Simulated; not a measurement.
The system is AgI.

```
I Ag
1.0
     0.00000    3.08450    3.08450
     3.08450    0.00000    3.08450
     3.08450    3.08450    0.00000
I Ag
1 1
Direct
  0.50000 0.50000 0.50000
  0.00000 0.00000 0.00000
```

Measurements of this composition are mostly on another form, of space group No. 229.

Base run:

| Property | Result |
| --- | --- |
| Program | unnamed code |
| Functional | PBE0 |
| Potentials or basis | built-in PAW |
| Cutoff | 420 eV (not typed: the program's choice for these potentials) |
| k mesh | 6 × 6 × 6 |
| Occupations | fermi-dirac, width 0.05 eV |
| Spin | no spin polarisation |

Its results: band gap on the k mesh 2.55 eV, indirect (least direct gap 4.00 eV); pressure -0.3 GPa.

**Question.** The run is repeated on the same cell with these changes: functional from PBE0 to HSE06. What comes out?

**Answer.** Band gap on the k mesh 1.88 eV, indirect (least direct gap 3.35 eV); pressure -0.2 GPa.

Caveats: spin-orbit coupling is left out, which moves the levels of the heavy elements; the PAW data sets come from PBE, with cores solved anew for the run's functional, which leaves a small shift of forces and pressure; the thresholds are loose for stress.

Wall time of the runs with 2 atoms in the input: HSE06 band structure, 68 s; PBE0 band structure, 2 min. They ran on one NVIDIA H100 GPU, with 2 threads of AMD EPYC 7R13 (Zen 3). Each time covers all that its run computed. The hosts were shared, and the program was a development build.
